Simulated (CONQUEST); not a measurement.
**Ca under changes of volume**

One of the cells (43.632 Å³/atom); the others are scaled copies at fixed shape and fractional positions:

```
Ca
1.0
     3.95160    0.00000    0.00000
     0.00000    3.95160    0.00000
     0.00000    0.00000    5.58840
Ca
2
Cartesian
  0.0000 0.0000 0.0000
  1.9758 1.9758 2.7942
```

- Program: CONQUEST 1.3
- Functional: PBE
- Potentials or basis: PseudoDojo NC PBE, DZP, grid of 40 × 40 × 60 points
- k mesh: 7 × 7 × 5
- Occupations: fermi-dirac, width 0.05 eV
- Spin: no spin polarisation

```tsv
volume (Å³/atom)	energy over the lowest point (meV/atom)	pressure (GPa)
41.014	5.84	1.0
41.886	?	?
42.759	0.00	0.1
43.632	0.29	-0.2
44.504	2.46	-0.6
45.377	6.37	-0.9
46.250	11.92	-1.1
```

Q: What does the run at 41.886 Å³/atom give?

A: Energy over the lowest point 1.81 meV/atom; pressure 0.5 GPa.

Worked out: A Birch-Murnaghan fit of order 3 (a polynomial in V^(-2/3)) to the other rows has its minimum at 43.07 Å³/atom with B0 = V·E''(V) = 18.2 GPa and B' = 3.1. It gives 1.80 meV/atom at 41.886 Å³/atom, against the run's 1.81, and -dE/dV = 0.5 GPa, against 0.5.

Energies are extrapolated to zero smearing.

Caveats: the basis of atomic orbitals isn't converged, which shifts pressures, moduli and gaps; the run breaks the cell's symmetry a little.

Cost: 7 timed runs behind this (PBE equation of state) took 25 to 26 s of wall time each (median 26 s), on one thread of Intel Xeon 6975P-C (Granite Rapids). Launch command: `Conquest`. The hosts were shared with other jobs.
